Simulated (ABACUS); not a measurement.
TbO2: single point with PBEsol

The system is TbO2.

```xyz
3
Lattice="0.0000 2.6100 2.6100 2.6100 0.0000 2.6100 2.6100 2.6100 0.0000" Properties=species:S:1:pos:R:3 pbc="T T T"
Tb    0.0000    0.0000    0.0000
O     3.9150    3.9150    3.9150
O     1.3050    1.3050    1.3050
```

```
Program                                       : ABACUS 3.10.1
Task                                          : single point
Functional                                    : PBEsol
Potentials or basis                           : PseudoDojo NC SR 0.4.1 PBE standard, lanthanides 3+ (f in core)
Cutoff                                        : 1143 eV
Density cutoff                                : 4572 eV
Basis                                         : plane waves
k mesh                                        : 7 × 7 × 7
Occupations                                   : fermi-dirac, width 0.05 eV
Spin                                          : no spin polarisation
Radial cutoff of the potentials (pseudo_rcut) : 10 bohr
SCF threshold on the density                  : 1e-08
Max SCF steps                                 : 100
Eigensolver                                   : dav
Mixing                                        : broyden
Mixing share                                  : 0.7
Symmetry key                                  : 1
```

The band gap on the k mesh is none (metal or under the smearing width).

Levels at points of the mesh, in eV from the Fermi level:
```csv
k point,band 9,band 10,band 11,band 12,band 13
"(0.00, 0.00, 0.00)",-3.98,0.10,0.10,0.10,6.78
```

Wall time 5.4 s on 4 MPI ranks on Intel(R) Xeon(R) 6975P-C (Granite Rapids) (shared host), peak memory 0.36 GiB a rank.

The gap isn't set beside the measured one, since this odd mesh misses points on the zone boundary.

Caveat: the 4f electrons are frozen in the core as for a trivalent ion, so they carry no moment and show no levels; an odd number of electrons without spin polarisation forces a metal; a magnetic or distorted state may lie lower; the run has no spin polarisation. Spin polarisation is off, so any magnetic state and its effect on volume and gap are missing.
